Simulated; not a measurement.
Debugging cell relaxations under several functionals of CdTe, space group Cmcm (unnamed code's Python interface).

`cdte_lattice.py`:
```python
"""Relaxed cell of CdTe under several functionals."""

import logging
import sys
import warnings

import dft as az
import numpy as np
from pymatgen.core import Lattice, Structure
from pymatgen.io.ase import AseAtomsAdaptor

logging.basicConfig(stream=sys.stdout, format="[%(levelname)s] %(message)s")
log = logging.getLogger("dft_job")
log.setLevel(logging.INFO)

def edges_and_angles(cell):
    cell = np.asarray(cell)
    a, b, c = np.linalg.norm(cell, axis=1)
    cosines = cell[1] @ cell[2] / (b * c), cell[0] @ cell[2] / (a * c), cell[0] @ cell[1] / (a * b)
    return (a, b, c, *np.degrees(np.arccos(cosines)))

warnings.simplefilter("ignore", az.DeckWarning)

pmg_structure = Structure(
    Lattice([(3.065291, -3.094609, 0.0), (3.065291, 3.094609, 0.0), (0.0, 0.0, 6.090652)]),
    ["Cd", "Cd", "Te", "Te"],
    [
        (0.27703, 0.72297, 0.75),
        (0.72297, 0.27703, 0.25),
        (0.766137, 0.233863, 0.75),
        (0.233863, 0.766137, 0.25),
    ],
)
cdte = az.Crystal.from_ase(AseAtomsAdaptor.get_atoms(pmg_structure))

setup = (
    cdte.calculation()
    .occupations("fixed")
    .kpoints(4, 4, 4)
    .basis(550)
    .relax(cell=True, max_steps=60)
)

levels = [("lda", "none"), ("r2scan", "d4"), ("blyp", "d3bj")]
log.info("level            a       b       c    alpha   beta  gamma  V/atom  steps")
for name, dispersion in levels:
    seen = []
    run = setup.functional(name, dispersion=dispersion).session().plan()
    outcome = run.execute(on_event=lambda e: seen.append(e) if e["event"] == "relax_step" else None)
    cell = outcome.lattice.cell_ang
    label = name if dispersion == "none" else f"{name}+{dispersion}"
    print("{:13s} {:7.4f} {:7.4f} {:7.4f} {:6.2f} {:6.2f} {:6.2f}".format(label, *edges_and_angles(cell)), f"{abs(np.linalg.det(cell)) / len(outcome.lattice.sites):7.3f} {len(seen):5d}")
```

```console
$ python cdte_lattice.py
[INFO] level            a       b       c    alpha   beta  gamma  V/atom  steps
RunWarning: iter 1: σ=0 fill of 36 bands saw a band overlap (occupied 9.5277 eV > unoccupied 8.0812 eV) — on an unconverged iterate often a transient of an unconverged empty band; one that stands at [...]
RunWarning: the bands overlap at the fill by count (36 filled at each k-point of a channel): the highest filled level, 11.329699 eV at k-index 11, stands 0.9698 eV over the lowest empty one, [...]
lda            4.4737  4.4737  5.2883  90.00  90.00  96.79  26.275    14
r2scan+d4      4.3196  4.3196  5.9860  90.00  90.00  90.28  27.923     8
blyp+d3bj      4.4790  4.4790  5.5517  90.00  90.00  95.83  27.700    16
```
(Warnings from the package without file and line, shortened, repeats left out.)

No error stopped it. What is wrong with the input all the same?

The fault: fixed occupations, though the bands overlap at this level of theory. The correction:

```diff
--- before
+++ after
@@ -37,3 +37,3 @@
     cdte.calculation()
-    .occupations("fixed")
+    .occupations("fermi_dirac", width=0.05)
     .kpoints(4, 4, 4)
```

The mended script runs so:

`python cdte_lattice.py` gives:
```text
[INFO] level            a       b       c    alpha   beta  gamma  V/atom  steps
lda            4.2264  4.2264  5.8678  90.00  90.00  89.98  26.204     7
r2scan+d4      4.3078  4.3078  5.9916  90.00  90.00  90.01  27.797     6
blyp+d3bj      4.2920  4.2920  5.9892  90.00  90.00  89.99  27.582     6
```

BLYP and dispersion corrections can be off by several per cent in the lattices of metals, and by several GPa in the pressure at a fixed cell. For a metal this k-point mesh is coarse: on a finer one energies can move by several to tens of meV an atom and pressures by half a GPa or more, differences at one mesh by less. Edges and angles are those of the cell as typed, here a primitive one, not of the conventional cell. The cell relaxed to the group I4/mmm; tensors and edges are in the axes of the typed cell. This cell is a computed structure, which may not be the phase found in nature. It ran for 2.4 min on 1 thread of Intel(R) Xeon(R) Processor @ 2.30GHz (shared host), peak memory 1 GiB.
